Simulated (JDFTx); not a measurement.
The system is ZrRu.

```
CELL_PARAMETERS angstrom
3.25300 0.00000 0.00000
0.00000 3.25300 0.00000
0.00000 0.00000 3.25300
ATOMIC_POSITIONS crystal
Ru 0.00000 0.00000 0.00000
Zr 0.50000 0.50000 0.50000
```

| Quantity | Value |
| --- | --- |
| Program | JDFTx 1.7.0 (patched build) |
| Task | single point |
| Functional | PBE |
| Potentials or basis | PseudoDojo-SR-PBE-0.5-standard |
| Cutoff | 1143 eV |
| Density cutoff | 9143 eV |
| k mesh | 8 × 8 × 8 |
| Occupations | fermi-dirac, width 0.05 eV |
| Spin | no spin polarisation |

On this cell: pressure 2.8 GPa; largest force zero by symmetry; band gap on the k mesh none (metal or under the smearing width).

The same run follows on a disturbed copy (atoms moved at random, drawn with an rms of 0.05 Å):

```xyz
2
Lattice="3.2530 0.0000 0.0000 0.0000 3.2530 0.0000 0.0000 0.0000 3.2530" Properties=species:S:1:pos:R:3 pbc="T T T"
Ru   -0.0192    0.0213   -0.0437
Zr    1.6177    1.6474    1.6453
```

Q: What changes?

A: The energy (extrapolated to zero smearing) moves by +6.6 meV/atom; pressure 3.0 GPa; largest force 0.416 eV/Å; band gap on the k mesh none (metal or under the smearing width).

Forces in eV/Å, atoms in the order of the input:
```
Ru   0.068 -0.002  0.411
Zr  -0.068  0.002 -0.411
```

Timing: of two timed runs behind this (PBE single point; inputs of 2 atoms), the shorter took 94 s of wall time and the longer 11 min, on one thread of Arm Neoverse V1. Launch command: `jdftx -c 1 -i ZrRu.in -o ZrRu.out`. The hosts were shared with other jobs, which can slow a run.
